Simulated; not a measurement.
A plane-wave DFT run (scalar-relativistic PAW potentials unless the input names others): input and command.

```yaml
crystal:
  lattice:
    - [3.3282261879, 0.0, 0.0]
    - [-1.6641130939, 2.8823284282, 0.0]
    - [0.0, 0.0, 12.9847156898]
  atoms:
    - { symbol: W, position: [0.6666666667, 0.3333333333, 0.25] }
    - { symbol: W, position: [0.3333333333, 0.6666666667, 0.75] }
    - { symbol: Se, position: [0.3333333333, 0.6666666667, 0.3785648816] }
    - { symbol: Se, position: [0.6666666667, 0.3333333333, 0.8785648816] }
    - { symbol: Se, position: [0.3333333333, 0.6666666667, 0.1214351184] }
    - { symbol: Se, position: [0.6666666667, 0.3333333333, 0.6214351184] }
basis:
  ecutwfc: 420
kpoints:
  mp_grid: { grid: [12, 12, 2] }
hamiltonian:
  xc: pbe
  dispersion: d3bj
  hubbard: { sites: [{ species: Se, l: f, u_eff: 4.0 }] }
scf:
  occupations: { method: gaussian, width: 0.02 }
  max_iter: 75
output:
  forces: true
  eigenvalues: true
  stress: true
```

```bash
dft run input.yaml --threads 1 --pin off --max-ram 2560MiB --backend cpu --events-out ev --progress --plain --runs-dir out
```

Q: What is wrong with this input?

A: The program refuses it, because of a U on a shell that isn't there (hamiltonian.hubbard: not typed → {"sites": [{"species": "Se", "l": "f", "u_eff": 4.0}]}). Without that key it is accepted.

Abridged log:
```
Error: inconsistent input (hamiltonian.hubbard.sites[].l, hamiltonian.hubbard.sites[].shell): the file of Se doesn't list 4f, and it can't be added: PBE doesn't bind the shell 4f of the free atom, whose level lies at +1.12 eV. Type an atom or ion with it (hamiltonian.pseudopotentials.projection_atoms), take another file or name another shell
```